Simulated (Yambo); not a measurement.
# AlAs (F-43m) in Yambo: a series of runs, part 2 of 3

Yambo 5.3.0.

### Step 4. Optical spectrum by the Bethe-Salpeter equation, PBE

bse2.in reads:

```
optics
bse
bss
rim_cut
em1s
RandQpts= 1000000
RandGvec= 50 RL
Chimod= "HARTREE"
% BndsRnXs
 1 | 34 |
%
NGsBlkXs= 5 Ry
% LongDrXs
 1 | 0 | 0 |
%
BSKmod= "SEX"
BSEmod= "retarded"
BSSmod= "d"
% BSEQptR
 1 | 1 |
%
% BSEBands
 8 | 11 |
%
BSENGexx= 20 Ry
BSENGBlk= 5 Ry
% BEnRange
 0 | 20 | eV
%
% BDmRange
 0.1 | 0.1 | eV
%
BEnSteps= 200
% BLongDir
 1 | 0 | 0 |
%
BSEprop= "abs"
WRbsWF
% KfnQP_E
 1.22 | 1.0 | 1.0 |
%
```

scf.in reads:

```
&CONTROL
  calculation = 'scf'
  prefix = 'pwscf'
  outdir = './tmp'
  pseudo_dir = './pseudo'
/
&SYSTEM
  ibrav = 0
  nat = 2
  ntyp = 2
  ecutwfc = 70
  nbnd = 15
  occupations = 'smearing'
  smearing = 'fd'
  degauss = 0.00367493
  force_symmorphic = .true.
/
&ELECTRONS
  conv_thr = 4d-10
  electron_maxstep = 120
  mixing_beta = 0.5
/
ATOMIC_SPECIES
As    74.9216 33_As_15_1.8_2.1_pbe_n_v1.0.upf
Al    26.9815 13_Al_3_1.9_1.9_pbe_n_v1.0.upf
CELL_PARAMETERS angstrom
   0.0000000000    2.8304000000    2.8304000000
   2.8304000000    0.0000000000    2.8304000000
   2.8304000000    2.8304000000    0.0000000000
ATOMIC_POSITIONS crystal
As     0.7500000000    0.7500000000    0.7500000000
Al     0.0000000000    0.0000000000    0.0000000000
K_POINTS automatic
8 8 8 0 0 0
```

nscf.in reads:

```
&CONTROL
  calculation = 'nscf'
  prefix = 'pwscf'
  outdir = './tmp'
  pseudo_dir = './pseudo'
/
&SYSTEM
  ibrav = 0
  nat = 2
  ntyp = 2
  ecutwfc = 70
  nbnd = 159
  occupations = 'fixed'
  force_symmorphic = .true.
/
&ELECTRONS
  conv_thr = 1d-08
  diago_full_acc = .true.
  diago_thr_init = 1d-06
/
ATOMIC_SPECIES
As    74.9216 33_As_15_1.8_2.1_pbe_n_v1.0.upf
Al    26.9815 13_Al_3_1.9_1.9_pbe_n_v1.0.upf
CELL_PARAMETERS angstrom
   0.0000000000    2.8304000000    2.8304000000
   2.8304000000    0.0000000000    2.8304000000
   2.8304000000    2.8304000000    0.0000000000
ATOMIC_POSITIONS crystal
As     0.7500000000    0.7500000000    0.7500000000
Al     0.0000000000    0.0000000000    0.0000000000
K_POINTS automatic
4 4 4 0 0 0
```

Potentials or basis: SPMS 1.0 PBE.

On the command line:

```sh
$ OMP_NUM_THREADS=1 pw.x -in scf.in > scf.out
$ OMP_NUM_THREADS=1 pw.x -in nscf.in > nscf.out
$ cd tmp/pwscf.save; p2y; mv SAVE ../..; cd ../..
$ OMP_NUM_THREADS=1 yambo
$ mkdir -p bse2; ln -s $PWD/g0w00/ndb.RIM bse2/
$ OMP_NUM_THREADS=1 yambo -F bse2.in -J bse2 -C bse2_out
$ OMP_NUM_THREADS=1 ypp -J bse2 -C bse2_out -e s -b 1
```

Yambo's report:

```text
[... sections 02.01 to 02.04 as in the set-up run ...]

  [02.05] Energies & Occupations
  ==============================

  [X] === General ===
  [X] Electronic Temperature                        :  0.000000  0.000000 [eV K]
  [X] Bosonic    Temperature                        :  0.000000  0.000000 [eV K]
  [X] Finite Temperature mode                       : no
  [X] El. density                                   :  0.39692E+24 [cm-3]
  [X] Fermi Level                                   :  6.832698 [eV]

  [X] === Gaps and Widths ===
  [X] Conduction Band Min                           :  1.442999 [eV]
  [X] Valence Band Max                              :  0.000000 [eV]
  [X] Filled Bands                                  :   9
  [X] Empty Bands                                   :   10  159
  [X] Direct Gap                                    :  2.049526 [eV]
  [X] Direct Gap localized at k                     :  1
  [X] Indirect Gap                                  :  1.442999 [eV]
  [X] Indirect Gap between kpts                     :   1   7
  [X] Last valence band width                       :  2.820467 [eV]
  [X] 1st conduction band width                     :  2.892637 [eV]

 [03] Transferred momenta grid and indexing
 ==========================================

 [BZ sampling] Q-grid is User defined and/or read from the database

 IBZ Q-points                                      :   8
 BZ  Q-points                                      :   64

 K/Q-points units:
 rlu = crystal or reduced units; cc = cartesian coordinates; iku = interal k-units

 Q [1]          [rlu]:  0.000000  0.000000  0.000000
 Q [2]          [rlu]:  0.81056E-17  0.81056E-17  0.25000
 Q [3]          [rlu]: -0.16211E-16 -0.16211E-16 -0.50000
 Q [4]          [rlu]: -0.97223E-17  0.25000      0.25000
 Q [5]          [rlu]:  0.15221E-16  0.25000      0.50000
 Q [6]          [rlu]: -0.71722E-16  0.25000     -0.25000
 Q [7]          [rlu]:  0.19445E-16 -0.50000     -0.50000
 Q [8]          [rlu]:  0.250000 -0.500000 -0.250000

  [03.01] X + BSE indexes
  =======================

   [03.01.01] Sigma indexes
   ========================

   [WR./SAVE//ndb.kindx]-----------------------------------------------------------
    Fragmentation                                    : no
    Polarization last K ( bz)                        :   64
    Polarization last K (ibz)                        :   8
    QP states                                        :   1   8
    X grid is uniform                                : yes
    Grids (string)                                   :  X B S
    Grids (int-vector)                               :  1  1  0  1

 [04] Coloumb potential Random Integration (RIM)
 ===============================================

 Summary of Coulomb integrals for non-metallic bands |Q|[au] RIM/Bare

 Q [1] 0.100000E-4 0.997530 * Q [2] 0.254334 1.068862
 Q [4] 0.293679 1.067204 * Q [6] 0.415325 1.029264
 Q [5] 0.487012 1.022872 * Q [3] 0.508667 1.020326
 Q [7] 0.587358 1.017560 * Q [8] 0.656687 1.014592

 [WARNING] [Xs] User bands 1-34 break level degeneracy

 [WARNING] [BS] User bands 8-11 break level degeneracy

 [05] External/Internal QP corrections
 =====================================

 [QP_apply] Action to be applied: USER defined scissor

  [05.01]  QP corrections report
  ==============================

  [K+QP] === General ===
  [K+QP] Electronic Temperature                     :  0.000000  0.000000 [eV K]
[... 125 lines left out ...]
 [X-CG] R(p) Tot o/o(of R):   1609  14400    100
 [X-CG] R(p) Tot o/o(of R):   2052  14400    100

 [08] Bethe Salpeter Equation driver
 ===================================

  [08.01] Bethe Salpeter Equation @q1
  ===================================

   [08.01.01] Transition pre-analysis @q1
   ======================================

   [08.01.02] Transition Groups build-up @q1
   =========================================

   [BSK] Transition groups (total):   8
   [BSK] Size (resonant):  256
   [BSK]         (total):  256
   [BSK] N. of matrices :  1

   [08.01.03] Loading Dipoles @q1
   ==============================

   [08.01.04] Independent Particles properties @q1
   ===============================================

   [08.01.05] BSE Kernel @q1 (Resonant CORRRELATION EXCHANGE)
   ==========================================================

   [BSE] Exchange components :   531
   [BSE] Correlation components :   65  283

    [08.01.05.01] Screened interaction header I/O
    =============================================

    [08.01.05.02] Main kernel loop
    ==============================

    [WR./bse2//ndb.BS_Q1_CPU_0]-----------------------------------------------------
     Brillouin Zone Q/K grids (IBZ/BZ)                :    8   64    8   64
     RL vectors                                       :   3719 [WF]
     Coulomb cutoff potential                         : none
     Parallel CPUs
     Parallel Roles
     Fragmentation                                    : no
     BS kernel          wavefunctions                 : Perdew, Burke & Ernzerhof(X)+Perdew, Burke & Ernzerhof(C)
     Static diel. fun.  energies                      : Perdew, Burke & Ernzerhof(X)+Perdew, Burke & Ernzerhof(C)
     wavefunctions                                    : Perdew, Burke & Ernzerhof(X)+Perdew, Burke & Ernzerhof(C)
     [K] Identifier                                   :   5005
     [K] Dimension                                    :  256
     [K] Bands                                        :   8  11
     [K] Exchange                                     : yes [res]
     [K] Correlation                                  : yes [res]
     [K] Kernel`s coupling                            : no
     [K] Exchange                                     : no [cpl]
     [K] Correlation                                  : no [cpl]
     [K] W interaction is bare                        : no
     [K] ALDA kernel in R-space                       : no
     [K] RL vectors                                   :   531 [exchange]
     [K] RL vectors                                   :   65 [correlation]
     [K] E/h energy range                             : -1.000000 -1.000000 [eV]
     [K] Coupling range                               :  100.0000  100.0000 [o/o]
     [W] Interaction is diagonal                      : no
     [W] Matrix size                                  :   65
     [W] Bands                                        :    1   34
     [W] e/h energy range                             : -1.000000 -1.000000 [eV]
     [W] Poles                                        :  100.0000 [o/o]
     [W] RL vectors in the sum                        :   3719
     [W] [r,Vnl] included                             : yes
     [W] Field direction                              :  0.100000E-4   0.00000      0.00000
     [W] Coulomb Cutoff                               : none
     [W] Hxc Kernel                                   : HARTREE
     [RIM] RL components                              :   51 [col]
     [RIM] Random points                              :  1000000 [col]
     [SOC] Perturbative SOC                           : no
     [K] Kernel long-range exchange                   : BAR

    [08.01.05.03] Wave-Function Phases
    ==================================

    [BSE] WF phases found       :  50.19531 [o/o]

   [08.01.06] BSE solver(s) @q1
   ============================

   [08.01.07] Diago Solver @q1
   ===========================

   [WR./bse2//ndb.BS_diago_Q1]-----------------------------------------------------
    BS kernel          energies                      : Perdew, Burke & Ernzerhof(X)+Perdew, Burke & Ernzerhof(C)+ user defined corrections @E
    [K] Identifier                                   :   5005
    [K] Dimension                                    :  256
    [K] Bands                                        :   8  11
    [K] Exchange                                     : yes [res]
    [K] Correlation                                  : yes [res]
    [K] Kernel`s coupling                            : no
    [K] Exchange                                     : no [cpl]
    [K] Correlation                                  : no [cpl]
    [K] W interaction is bare                        : no
    [K] ALDA kernel in R-space                       : no
    [K] RL vectors                                   :   531 [exchange]
    [K] RL vectors                                   :   65 [correlation]
    [K] E/h energy range                             : -1.000000 -1.000000 [eV]
    [K] Coupling range                               :  100.0000  100.0000 [o/o]
    [W] Interaction is diagonal                      : no
    [W] Matrix size                                  :   65
    [W] Bands                                        :    1   34
    [W] e/h energy range                             : -1.000000 -1.000000 [eV]
    [W] Poles                                        :  100.0000 [o/o]
    [W] RL vectors in the sum                        :   3719
    [W] [r,Vnl] included                             : yes
    [W] Field direction                              :  0.100000E-4   0.00000      0.00000
    [W] Coulomb Cutoff                               : none
    [W] Hxc Kernel                                   : HARTREE
    [RIM] RL components                              :   51 [col]
    [RIM] Random points                              :  1000000 [col]
    [SOC] Perturbative SOC                           : no
    [K] Kernel long-range exchange                   : BAR
    [BSS] Eigenstates included                       : yes
    [BSS] Field direction                            :  0.100000E-4   0.00000      0.00000
    [BSS] Eigenstates computed                       :  256
    [BSS] Number of BSE matrices                     :  1
```

Run time: 96 s. Hardware: 1 thread of Arm Neoverse V2, shared host; peak memory 0.27 GiB.

Results:

| Quantity | Value |
| --- | --- |
| Band gap on the k mesh, mean-field level | 1.44 eV, indirect (least direct gap 2.05 eV) |
| Exciton binding energy | 0.17 eV |
| Lowest exciton energy | 3.10 eV |
| Lowest bright exciton energy | 3.10 eV |

Dielectric function (along the field direction of the input):
```
energy (eV)  real part  imaginary part
       0.30      11.68            0.04
       0.80      12.03            0.11
       1.31      12.79            0.20
       1.81      14.18            0.37
       2.31      16.82            0.76
       2.81      23.68            3.06
       3.32      18.08            5.98
       3.82      56.57           37.33
       4.32     -10.27           11.44
       4.82      10.61           18.36
       5.33     -28.99           18.31
       5.83     -11.55            2.76
       6.33      -5.92            7.81
       6.83      -9.38            1.48
       7.34      -5.60            1.18
       7.84      -4.21            1.13
       8.34      -2.78            0.47
       8.84      -1.75            1.31
       9.35      -2.84            0.42
       9.85      -2.37            0.61
      10.35      -1.92            0.11
      10.85      -1.48            0.07
      11.36      -1.17            0.05
      11.86      -0.93            0.04
      12.36      -0.73            0.04
      12.86      -0.57            0.03
      13.37      -0.43            0.03
      13.87      -0.31            0.02
      14.37      -0.20            0.02
      14.87      -0.11            0.02
      15.38      -0.03            0.02
      15.88       0.04            0.01
      16.38       0.11            0.01
      16.88       0.16            0.01
      17.39       0.22            0.01
      17.89       0.26            0.01
      18.39       0.31            0.01
      18.89       0.35            0.01
      19.40       0.38            0.01
      20.00       0.42            0.01
```

Lowest exciton energies (eV): 3.10, 3.10, 3.94, 3.95, 3.95, 3.98, 3.98, 3.98

Excitons:
| energy (eV) | strength (relative to the strongest) |
| --- | --- |
| 3.095 | 0.058 |
| 3.097 | 0.29 |
| 3.938 | 0.59 |
| 3.946 | 1 |
| 3.946 | 0.018 |
| 3.982 | 3.6e-05 |
| 3.983 | 9.9e-05 |
| 3.983 | 2.5e-05 |
| 3.998 | 3.4e-05 |
| 3.998 | 0.00012 |
| 4.151 | 0.08 |
| 4.154 | 0.033 |

Caveat: the k mesh is coarse (spacing up to 0.48 Å⁻¹), so the values aren't converged; the scissor is the correction of the direct gap in an earlier G0W0 run on the same states; exciton energies and binding change strongly with the k mesh and aren't converged on this one; spectra need much finer meshes, so this one isn't converged. A k mesh can miss the band edges.

(Continued in part 3 of 3.)
